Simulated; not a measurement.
Crystal: ZrFe2.

```
Zr Fe
1.0
     0.00000    3.54350    3.54350
     3.54350    0.00000    3.54350
     3.54350    3.54350    0.00000
Zr Fe
2 4
Cartesian
  5.3152 5.3152 5.3152
  3.5435 3.5435 3.5435
  2.6576 0.8859 2.6576
  2.6576 2.6576 0.8859
  0.8859 2.6576 2.6576
  0.8859 0.8859 0.8859
```

| Item | Value |
| --- | --- |
| Program | unnamed code |
| Task | single point |
| Functional | PBE |
| Potentials or basis | built-in PAW |
| Cutoff | 420 eV (not typed: the program's choice for these potentials) |
| k mesh | 7 × 7 × 7 |
| Occupations | fermi-dirac, width 0.05 eV |
| Spin | collinear spin, ferromagnetic start |
| Starting moments | [0.0, 0.0, 3.0, 3.0, 3.0, 3.0] μB |

On this cell: pressure -3.6 GPa; largest force zero by symmetry; net moment 6.27 μB per cell; site moments Zr -0.44; Fe +1.96 μB; band gap on the k mesh none (metal or under the smearing width).

The same run follows on a disturbed copy (atoms moved at random, drawn with an rms of 0.05 Å):

```
CELL_PARAMETERS angstrom
0.00000 3.54350 3.54350
3.54350 0.00000 3.54350
3.54350 3.54350 0.00000
ATOMIC_POSITIONS crystal
Zr 0.75879 0.74250 0.73729
Zr 0.49476 0.49229 0.50261
Fe 0.11825 0.62164 0.11505
Fe 0.12137 0.11491 0.63052
Fe 0.62299 0.12765 0.13268
Fe 0.12640 0.13374 0.12514
```

Q: What changes?

A: The energy (extrapolated to zero smearing) moves by +15.5 meV/atom; pressure -3.2 GPa; largest force 0.813 eV/Å; net moment 6.26 μB per cell; site moments Zr -0.41; Fe +1.93, +1.97, +1.94 μB; band gap on the k mesh none (metal or under the smearing width).

Forces on the atoms (eV/Å):
```
Zr   0.462 -0.042 -0.272
Zr  -0.150 -0.058  0.327
Fe   0.531  0.448  0.309
Fe   0.160 -0.100  0.276
Fe  -0.401 -0.192 -0.096
Fe  -0.602 -0.056 -0.544
```

Stress tensor (GPa, compression positive):
```
-3.12 -0.41  0.22
-0.41 -3.26  0.26
 0.22  0.26 -3.15
```

Of two timed runs behind this (PBE single point; inputs of 6 atoms), the shorter took 9.7 s of wall time and the longer 1.9 min, on 2 threads of Intel Xeon Platinum 8488C (Sapphire Rapids). Launch command: `dft run input.yaml --threads 2 --pin off --max-ram 5120MiB --backend cpu --events-out ev --progress --plain --runs-dir out`. The hosts were shared, so the times are rough. The program was a development build.
